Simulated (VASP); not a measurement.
Input of a VASP 6.6.1 run:

The input INCAR:

```
SYSTEM = MgTl
PREC = Accurate
ENCUT = 520
EDIFF = 1E-6
ISMEAR = 0
SIGMA = 0.1
LREAL = .FALSE.
LASPH = .TRUE.
NELM = 100
ALGO = Normal
ISIF = 2
LWAVE = .FALSE.
LCHARG = .TRUE.
GGA = PS
LELF = .TRUE.
LVHAR = .TRUE.
NBANDS = 14
```

File KPOINTS:

```
Automatic mesh
0
G
  6 6 6
  0 0 0
```

File POSCAR:

```
MgTl
1.0
    3.6350000000      0.0000000000      0.0000000000
    0.0000000000      3.6350000000      0.0000000000
    0.0000000000      0.0000000000      3.6350000000
Mg Tl
1 1
Direct
    0.0000000000      0.0000000000      0.0000000000
    0.5000000000      0.5000000000      0.5000000000
```

Potentials or basis: VASP PAW PBE potentials, release 64 (Mg, Tl_d).

Launch:

```sh
$ cat potpaw_PBE.64/Mg/POTCAR potpaw_PBE.64/Tl_d/POTCAR > POTCAR
$ mpirun -np 1 vasp_std > vasp.out
```

**Question.** Predict the pressure.

**Answer.** -0.2 GPa.

**Question.** Estimate the band gap on the k mesh.

**Answer.** None (metal or under the smearing width).

Caveat: the PAW data sets were made with another functional, which shifts forces and pressure a little. The run has no spin-orbit coupling, so splittings on Tl are missing.

Run time: the PBEsol single point behind this (2 atoms in its input) took 6.6 s of wall time on one MPI rank of Intel Xeon Platinum 8488C (Sapphire Rapids). The host was shared with other jobs, which can slow a run.
